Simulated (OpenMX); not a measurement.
# AlN (P6_3mc) in OpenMX: further runs, part 2 of 2

OpenMX 3.8.5. The steps go on from the part before.

### 3 Single point, PBE, 10.45 Å³/atom

File AlN.dat:

```
System.CurrrentDirectory             ./
System.Name                          AlN
DATA.PATH                            ./DFT_DATA13
level.of.stdout                      1
level.of.fileout                     0
Species.Number                       2
<Definition.of.Atomic.Species
  Al  Al7.0-s2p1d1           Al_PBE13
  N   N6.0-s2p2              N_PBE13
Definition.of.Atomic.Species>

Atoms.Number                         4
Atoms.SpeciesAndCoordinates.Unit     FRAC
<Atoms.SpeciesAndCoordinates
    1  Al    0.6666666667    0.3333333333    0.5000000000   1.500  1.500
    2  Al    0.3333333333    0.6666666667    0.0000000000   1.500  1.500
    3  N     0.6666666667    0.3333333333    0.8800000000   2.500  2.500
    4  N     0.3333333333    0.6666666667    0.3800000000   2.500  2.500
Atoms.SpeciesAndCoordinates>

Atoms.UnitVectors.Unit               Ang
<Atoms.UnitVectors
     3.1130000000    0.0000000000    0.0000000000
    -1.5565000000    2.6959370820    0.0000000000
     0.0000000000    0.0000000000    4.9810000000
Atoms.UnitVectors>

scf.XcType                           GGA-PBE
scf.SpinPolarization                 off
scf.ElectronicTemperature            580.226
scf.energycutoff                     400.0
scf.maxIter                          100
scf.EigenvalueSolver                 band
scf.Kgrid                            11 11 7
scf.Mixing.Type                      rmm-diisk
scf.Init.Mixing.Weight               0.05
scf.Min.Mixing.Weight                0.001
scf.Max.Mixing.Weight                0.3
scf.Mixing.History                   25
scf.Mixing.StartPulay                8
scf.criterion                        1.0e-8
MD.Type                              nomd
```

Potentials or basis: OpenMX 2013 PBE set, Al7.0-s2p1d1, N6.0-s2p2, fixed grid of 32 × 32 × 60 points.

On the command line:

```bash
> openmx AlN.dat -nt 1 > AlN.std
```

AlN.out:

```text
Required cutoff energy (Ryd) for 3D-grids = 400.0000
      Used cutoff energy (Ryd) for 3D-grids = 389.3880, 389.3880, 401.0250
  Num. of grids of a-, b-, and c-axes = 32, 32, 60

  Num.Grid1.    32
  Num.Grid2.    32
  Num.Grid3.    60

  Cell_Volume =    282.099243889140 (Bohr^3)
  GridVol     =      0.004591459048 (Bohr^3)
  Cell vectors (bohr) of the grid cell (gtv)
    gtv_a =  0.183834906326,  0.000000000000,  0.000000000000
    gtv_b = -0.091917453163,  0.159205698982,  0.000000000000
    gtv_c =  0.000000000000,  0.000000000000,  0.156878752485
    |gtv_a| =  0.183834906326
    |gtv_b| =  0.183834906327
    |gtv_c| =  0.156878752485

***********************************************************

***********************************************************
                  SCF history at MD= 1
***********************************************************

   SCF=   1  NormRD=  1.000000000000  Uele= -9.157951938144
   SCF=   2  NormRD=  3.218379288096  Uele= -8.976205124709
   SCF=   3  NormRD=  3.185358280886  Uele= -8.964440949210
   SCF=   4  NormRD=  1.634864012421  Uele= -8.410489512458
   SCF=   5  NormRD=  0.752212631230  Uele= -8.044657646037
   SCF=   6  NormRD=  0.504663064747  Uele= -7.916668564866
   SCF=   7  NormRD=  0.370373096457  Uele= -7.868239167198
   SCF=   8  NormRD=  0.270212621718  Uele= -7.845821404605
   SCF=   9  NormRD=  0.026145864132  Uele= -7.812126233161
   SCF=  10  NormRD=  0.003790437819  Uele= -7.804650036318
   SCF=  11  NormRD=  0.000543042074  Uele= -7.804072948866
   SCF=  12  NormRD=  0.000031170424  Uele= -7.804268425506
   SCF=  13  NormRD=  0.000001990146  Uele= -7.804258597554
   SCF=  14  NormRD=  0.000000981811  Uele= -7.804258242516
   SCF=  15  NormRD=  0.000000324361  Uele= -7.804258011927
   SCF=  16  NormRD=  0.000000093249  Uele= -7.804257930841
   SCF=  17  NormRD=  0.000000004332  Uele= -7.804257899639
   SCF=  18  NormRD=  0.000000000201  Uele= -7.804257898048

***********************************************************
        Total energy (Hartree) at MD = 1
***********************************************************

  Uele.         -7.804257898048

  Ukin.         16.900999030658
  UH0.        -480.861783512756
  UH1.           0.099672618821
  Una.         -17.439778231546
  Unl.           0.509414959499
  Uxc0.         -4.016361403656
  Uxc1.         -4.016361403656
  Ucore.       463.645038214650
  Uhub.          0.000000000000
  Ucs.           0.000000000000
  Uzs.           0.000000000000
  Uzo.           0.000000000000
  Uef.           0.000000000000
  UvdW           0.000000000000
  Utot.        -25.179159727986

  Note:
[... 19 lines left out ...]
  (see also PRB 72, 045121(2005) for the energy contributions)

  Chemical potential (Hartree)      -0.234375000000

***********************************************************
           Eigenvalues (Hartree) of SCF KS-eq.
***********************************************************

   Chemical Potential (Hatree) =  -0.23437500000000
   Number of States            =  16.00000000000000
   Eigenvalues
              Up-spin           Down-spin

   kloop=0
   k1=  -0.45454 k2=  -0.45455 k3=  -0.42857

[... 44 lines left out ...]
    5   -0.32506810757419  -0.32506810757419
    6   -0.30188773724659  -0.30188773724659
    7   -0.30179008964014  -0.30179008964014
    8   -0.29338976838121  -0.29338976838121
    9   -0.11391409440696  -0.11391409440696
   10   -0.02535192994622  -0.02535192994622
   11    0.12645509738901   0.12645509738901
   12    0.13332709757606   0.13332709757606
   13    0.13368228350518   0.13368228350518
   14    0.21455289867800   0.21455289867800
   [... 22 higher levels ...]

***********************************************************
                   Mulliken populations
***********************************************************

  Total spin moment (muB)   0.000000000

                    Up spin      Down spin     Sum           Diff
      1   Al      1.114309045  1.114309045   2.228618089   0.000000000
      2   Al      1.114309045  1.114309045   2.228618089   0.000000000
      3    N      2.885690955  2.885690955   5.771381911   0.000000000
      4    N      2.885690955  2.885690955   5.771381911   0.000000000

 Sum of MulP: up   =     8.00000 down          =     8.00000
              total=    16.00000 ideal(neutral)=    16.00000

  Decomposed Mulliken populations

    1   Al          Up spin      Down spin     Sum           Diff
            multiple
  s           0    0.257312925  0.257312925   0.514625849   0.000000000
   sum over m      0.257312925  0.257312925   0.514625849   0.000000000
  s           1    0.023744697  0.023744697   0.047489394   0.000000000
   sum over m      0.023744697  0.023744697   0.047489394   0.000000000
   sum over m+mul  0.281057621  0.281057621   0.562115243   0.000000000
  px          0    0.190797768  0.190797768   0.381595536   0.000000000
  py          0    0.190700378  0.190700378   0.381400756   0.000000000
  pz          0    0.182530000  0.182530000   0.365060000   0.000000000
   sum over m      0.564028146  0.564028146   1.128056292   0.000000000
   sum over m+mul  0.564028146  0.564028146   1.128056292   0.000000000
  d3z^2-r^2   0    0.064305587  0.064305587   0.128611174   0.000000000
  dx^2-y^2    0    0.057000635  0.057000635   0.114001270   0.000000000
  dxy         0    0.057012631  0.057012631   0.114025262   0.000000000
  dxz         0    0.045460425  0.045460425   0.090920851   0.000000000
  dyz         0    0.045443999  0.045443999   0.090887997   0.000000000
   sum over m      0.269223277  0.269223277   0.538446554   0.000000000
   sum over m+mul  0.269223277  0.269223277   0.538446554   0.000000000

    2   Al          Up spin      Down spin     Sum           Diff
            multiple
  s           0    0.257312925  0.257312925   0.514625849   0.000000000
   sum over m      0.257312925  0.257312925   0.514625849   0.000000000
  s           1    0.023744697  0.023744697   0.047489394   0.000000000
   sum over m      0.023744697  0.023744697   0.047489394   0.000000000
   sum over m+mul  0.281057621  0.281057621   0.562115243   0.000000000
  px          0    0.190797768  0.190797768   0.381595536   0.000000000
  py          0    0.190700378  0.190700378   0.381400756   0.000000000
  pz          0    0.182530000  0.182530000   0.365060000   0.000000000
   sum over m      0.564028146  0.564028146   1.128056292   0.000000000
   sum over m+mul  0.564028146  0.564028146   1.128056292   0.000000000
  d3z^2-r^2   0    0.064305587  0.064305587   0.128611174   0.000000000
  dx^2-y^2    0    0.057000635  0.057000635   0.114001270   0.000000000
  dxy         0    0.057012631  0.057012631   0.114025262   0.000000000
  dxz         0    0.045460425  0.045460425   0.090920851   0.000000000
  dyz         0    0.045443999  0.045443999   0.090887997   0.000000000
   sum over m      0.269223277  0.269223277   0.538446554   0.000000000
   sum over m+mul  0.269223277  0.269223277   0.538446554   0.000000000

    3    N          Up spin      Down spin     Sum           Diff
            multiple
  s           0    0.805722442  0.805722442   1.611444885   0.000000000
   sum over m      0.805722442  0.805722442   1.611444885   0.000000000
  s           1    0.001925471  0.001925471   0.003850942   0.000000000
   sum over m      0.001925471  0.001925471   0.003850942   0.000000000
   sum over m+mul  0.807647913  0.807647913   1.615295826   0.000000000
  px          0    0.698183985  0.698183985   1.396367969   0.000000000
  py          0    0.698061145  0.698061145   1.396122290   0.000000000
  pz          0    0.699134603  0.699134603   1.398269205   0.000000000
   sum over m      2.095379732  2.095379732   4.190759465   0.000000000
  px          1   -0.005050396 -0.005050396  -0.010100792   0.000000000
  py          1   -0.005056690 -0.005056690  -0.010113380   0.000000000
  pz          1   -0.007229604 -0.007229604  -0.014459208   0.000000000
[... 6 lines left out ...]
   sum over m      0.805722442  0.805722442   1.611444885   0.000000000
  s           1    0.001925471  0.001925471   0.003850942   0.000000000
   sum over m      0.001925471  0.001925471   0.003850942   0.000000000
   sum over m+mul  0.807647913  0.807647913   1.615295826   0.000000000
  px          0    0.698183985  0.698183985   1.396367969   0.000000000
  py          0    0.698061145  0.698061145   1.396122290   0.000000000
  pz          0    0.699134603  0.699134603   1.398269205   0.000000000
   sum over m      2.095379732  2.095379732   4.190759465   0.000000000
  px          1   -0.005050396 -0.005050396  -0.010100792   0.000000000
  py          1   -0.005056690 -0.005056690  -0.010113380   0.000000000
  pz          1   -0.007229604 -0.007229604  -0.014459208   0.000000000
   sum over m     -0.017336690 -0.017336690  -0.034673380   0.000000000
   sum over m+mul  2.078043042  2.078043042   4.156086085   0.000000000

***********************************************************
       xyz-coordinates (Ang) and forces (Hartree/Bohr)
***********************************************************

<coordinates.forces
  4
    1    Al     1.55650   0.89865   2.49050   0.000024163691  0.000253302290 -0.001866071667
    2    Al    -0.00000   1.79729   0.00000  -0.000024164927 -0.000253301645 -0.001866071667
    3     N     1.55650   0.89865   4.38328   0.000039178235  0.000187912216  0.001855369160
    4     N    -0.00000   1.79729   1.89278  -0.000039177000 -0.000187912860  0.001855369160
coordinates.forces>

***********************************************************
       Fractional coordinates of the final structure
***********************************************************

     1     Al     0.66666666670000   0.33333333330000   0.50000000000000
     2     Al     0.33333333330000   0.66666666670000   0.00000000000000
     3      N     0.66666666670000   0.33333333330000   0.88000000000000
     4      N     0.33333333330000   0.66666666670000   0.38000000000000
```

What came out:

```yaml
Free_energy: -685.1598 eV
Largest_force: 0.097 eV/Å
Band_gap_on_the_k_mesh: 4.88 eV, direct
Mulliken_charges: Al +0.77; N -0.77 e
```

Caveat: Mulliken charges move with the basis; an odd mesh through Γ misses points on the zone boundary, where band edges often lie; the basis of atomic orbitals isn't converged, which shifts pressures, moduli and gaps.

### 4 Single point, PBE, 10.24 Å³/atom (volume scaled by 0.98)

AlN.dat, as its differences from that of step 3:

```diff
@@ -22,5 +22,5 @@
 <Atoms.UnitVectors
-     3.1130000000    0.0000000000    0.0000000000
-    -1.5565000000    2.6959370820    0.0000000000
-     0.0000000000    0.0000000000    4.9810000000
+     3.0921067530    0.0000000000    0.0000000000
+    -1.5460533765    2.6778429994    0.0000000000
+     0.0000000000    0.0000000000    4.9475694625
 Atoms.UnitVectors>
@@ -30,3 +30,2 @@
 scf.ElectronicTemperature            580.226
-scf.energycutoff                     400.0
 scf.maxIter                          100
@@ -42 +41,3 @@
 MD.Type                              nomd
+scf.Ngrid                            32 32 60
+scf.energycutoff                     400.0
```

On the command line:

```bash
> openmx AlN.dat -nt 1 > AlN.std
```

It converged, with:

```
Free energy            : -685.1268 eV
Largest force          : 0.113 eV/Å
Band gap on the k mesh : 5.10 eV, direct
Mulliken charges       : Al +0.78; N -0.78 e
```

Caveat: Mulliken charges move with the basis; an odd mesh through Γ misses points on the zone boundary, where band edges often lie; the basis of atomic orbitals isn't converged, which shifts pressures, moduli and gaps.

### 5 Single point, PBE, 10.66 Å³/atom (volume scaled by 1.02)

AlN.dat, as its differences from that of step 4:

```diff
@@ -22,5 +22,5 @@
 <Atoms.UnitVectors
-     3.0921067530    0.0000000000    0.0000000000
-    -1.5460533765    2.6778429994    0.0000000000
-     0.0000000000    0.0000000000    4.9475694625
+     3.1336164949    0.0000000000    0.0000000000
+    -1.5668082474    2.7137914903    0.0000000000
+     0.0000000000    0.0000000000    5.0139877163
 Atoms.UnitVectors>
```

On the command line:

```bash
> openmx AlN.dat -nt 1 > AlN.std
```

It converged, with:

```yaml
Free_energy: -685.1716 eV
Largest_force: 0.082 eV/Å
Band_gap_on_the_k_mesh: 4.68 eV, direct
Mulliken_charges: Al +0.76; N -0.76 e
```

Caveat: Mulliken charges move with the basis; an odd mesh through Γ misses points on the zone boundary, where band edges often lie; the basis of atomic orbitals isn't converged, which shifts pressures, moduli and gaps.

### 6 Single point, PBE, 10.03 Å³/atom (volume scaled by 0.96)

AlN.dat, as its differences from that of step 5:

```diff
@@ -22,5 +22,5 @@
 <Atoms.UnitVectors
-     3.1336164949    0.0000000000    0.0000000000
-    -1.5668082474    2.7137914903    0.0000000000
-     0.0000000000    0.0000000000    5.0139877163
+     3.0709272750    0.0000000000    0.0000000000
+    -1.5354636375    2.6595010333    0.0000000000
+     0.0000000000    0.0000000000    4.9136809369
 Atoms.UnitVectors>
```

Potentials or basis: OpenMX 2013 PBE set, Al7.0-s2p1d1, N6.0-s2p2, fixed grid of 32 × 32 × 60 points.

On the command line:

```bash
> openmx AlN.dat -nt 1 > AlN.std
```

Hardware: 1 thread of Arm Neoverse V2, shared host.

Results (log left out):

| Quantity | Value |
| --- | --- |
| Free energy | -685.0703 eV |
| Largest force | 0.130 eV/Å |
| Band gap on the k mesh | 5.29 eV, indirect (least direct gap 5.32 eV) |
| Mulliken charges | Al +0.79; N -0.79 e |

Caveat: Mulliken charges move with the basis; an odd mesh through Γ misses points on the zone boundary, where band edges often lie; the basis of atomic orbitals isn't converged, which shifts pressures, moduli and gaps.

### 7 Single point, PBE, 10.87 Å³/atom (volume scaled by 1.04)

AlN.dat, as its differences from that of step 6:

```diff
@@ -22,5 +22,5 @@
 <Atoms.UnitVectors
-     3.0709272750    0.0000000000    0.0000000000
-    -1.5354636375    2.6595010333    0.0000000000
-     0.0000000000    0.0000000000    4.9136809369
+     3.1539652241    0.0000000000    0.0000000000
+    -1.5769826120    2.7314140067    0.0000000000
+     0.0000000000    0.0000000000    5.0465469904
 Atoms.UnitVectors>
```

On the command line:

```bash
> openmx AlN.dat -nt 1 > AlN.std
```

Hardware: 1 thread of Arm Neoverse V2, shared host.

Results (log left out):

```yaml
Free_energy: -685.1642 eV
Largest_force: 0.069 eV/Å
Band_gap_on_the_k_mesh: 4.48 eV, direct
Mulliken_charges: Al +0.76; N -0.76 e
```

Caveat: Mulliken charges move with the basis; an odd mesh through Γ misses points on the zone boundary, where band edges often lie; the basis of atomic orbitals isn't converged, which shifts pressures, moduli and gaps.

### 8 Single point, PBE, 9.82 Å³/atom (volume scaled by 0.94)

AlN.dat, as its differences from that of step 7:

```diff
@@ -22,5 +22,5 @@
 <Atoms.UnitVectors
-     3.1539652241    0.0000000000    0.0000000000
-    -1.5769826120    2.7314140067    0.0000000000
-     0.0000000000    0.0000000000    5.0465469904
+     3.0494515564    0.0000000000    0.0000000000
+    -1.5247257782    2.6409025155    0.0000000000
+     0.0000000000    0.0000000000    4.8793184075
 Atoms.UnitVectors>
```

On the command line:

```bash
> openmx AlN.dat -nt 1 > AlN.std
```

Hardware: 1 thread of Arm Neoverse V2, shared host.

The run converged. Its results:

```
Free energy            : -684.9878 eV
Largest force          : 0.147 eV/Å
Band gap on the k mesh : 5.30 eV, indirect (least direct gap 5.55 eV)
Mulliken charges       : Al +0.79; N -0.79 e
```

Caveat: Mulliken charges move with the basis; an odd mesh through Γ misses points on the zone boundary, where band edges often lie; the basis of atomic orbitals isn't converged, which shifts pressures, moduli and gaps.

### 9 Single point, PBE, 11.08 Å³/atom (volume scaled by 1.06)

AlN.dat, as its differences from that of step 8:

```diff
@@ -22,5 +22,5 @@
 <Atoms.UnitVectors
-     3.0494515564    0.0000000000    0.0000000000
-    -1.5247257782    2.6409025155    0.0000000000
-     0.0000000000    0.0000000000    4.8793184075
+     3.1740547162    0.0000000000    0.0000000000
+    -1.5870273581    2.7488120173    0.0000000000
+     0.0000000000    0.0000000000    5.0786914685
 Atoms.UnitVectors>
```

Potentials or basis: OpenMX 2013 PBE set, Al7.0-s2p1d1, N6.0-s2p2, fixed grid of 32 × 32 × 60 points.

On the command line:

```bash
> openmx AlN.dat -nt 1 > AlN.std
```

The run converged. Its results:

```yaml
Free_energy: -685.1395 eV
Largest_force: 0.056 eV/Å
Band_gap_on_the_k_mesh: 4.29 eV, direct
Mulliken_charges: Al +0.75; N -0.75 e
```

Caveat: Mulliken charges move with the basis; an odd mesh through Γ misses points on the zone boundary, where band edges often lie; the basis of atomic orbitals isn't converged, which shifts pressures, moduli and gaps.

### 10 Equation of state, PBE

No new run: the results of the series are fitted here.

It converged, with:

| Item | Value |
| --- | --- |
| Equilibrium volume | 10.68 Å³/atom |
| Bulk modulus at fixed shape and positions | 186 GPa |
| Pressure derivative of the bulk modulus | 4.1 |

Energy against volume, from the lowest point:
```
volume (Å³/atom)  energy (meV/atom)
           9.824              45.95
          10.033              25.32
          10.242              11.20
          10.451               2.95
          10.660               0.00
          10.869               1.85
          11.078               8.04
```

Caveat: volumes in these bases differ from converged ones by about 1 %, for some elements by several; the cell was scaled at fixed shape and fractional positions, which overstates the stiffness of a crystal with free parameters, most of all of layers and chains; the basis of atomic orbitals isn't converged, which shifts pressures, moduli and gaps.

### 11 How close it comes

Step 2. Against the measured gap of AlN, 6.034 eV (an exciton energy, a little under the gap; 10 K; quoted in “Self-assembly of well-separated AlN nanowires directly on sputtered metallic TiN films”, 2019, arxiv:1910.07391), the calculated 4.88 eV is off by -1.15 eV. 2 values of this kind are on record (6.034 to 6.0343 eV); this one was drawn at random. The value is that of PBE in an atomic basis (OpenMX 2013 PBE set, Al7.0-s2p1d1, N6.0-s2p2, grid cutoff 400 Ry), whose error adds to the functional's,, without temperature or zero-point motion. Semilocal functionals fall short of measured gaps as a rule.
